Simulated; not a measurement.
FeI2:

```
I Fe
1.0
     4.04000    0.00000    0.00000
    -2.02000    3.49874    0.00000
     0.00000    0.00000    6.75000
I Fe
2 1
Direct
  0.66667 0.33333 0.75000
  0.33333 0.66667 0.25000
  0.00000 0.00000 0.00000
```

* Program: an electronic-structure code
* Task: relaxation of cell and atoms
* Functional: LDA
* Potentials or basis: built-in PAW
* Cutoff: 420 eV (not typed: the program's choice for these potentials)
* k mesh: 8 × 8 × 4
* Occupations: fermi-dirac, width 0.05 eV
* Spin: collinear spin, ferromagnetic start
* Starting moments: [0.0, 0.0, 3.0] μB

At the start: volume 31.80 Å³/atom.

**Question.** Where does the relaxation end?

**Answer.** It ends after 6 steps and the volume is 27.92 Å³/atom (-12.2 %); space group P-3m1 (No. 164, to 0.05 Å); moment 3.92 μB per cell.

The path:
```csv
step,energy change (eV),largest force (eV/Å),volume (Å³)
1,0.0000,0.8774,95.41
2,-0.1977,0.6357,87.49
3,-0.2669,0.0893,82.97
4,-0.2683,0.0012,83.91
5,-0.2683,0.0004,83.76
6,-0.2658,0.0005,83.76
```

Final structure:
```
I Fe
1.0
     3.83738    0.00000    0.00000
    -1.91869    3.32327    0.00000
     0.00000    0.00000    6.56788
I Fe
2 1
Direct
  0.66667 0.33333 0.75767
  0.33333 0.66667 0.24233
  0.00000 0.00000 0.00000
```

Caveat: the plane-wave basis is chosen anew once the cell has moved, so the energies of steps on either side of that aren't comparable; the volume moved by -12 % from the deposited cell, more than functionals usually miss; the PAW data sets come from PBE, with cores solved anew for the run's functional, which leaves a small shift of forces and pressure.

The LDA cell relaxation behind this (3 atoms in its input) needed 96 s of wall time on 2 threads of Intel Xeon at 2.5 GHz (Skylake/Cascade Lake), with a peak memory of 0.52 GiB. Command: `dft run input.yaml --threads 2 --pin off --max-ram 5632MiB --backend cpu --events-out ev --progress --plain --runs-dir out`. The host was shared, and the program was a development build.
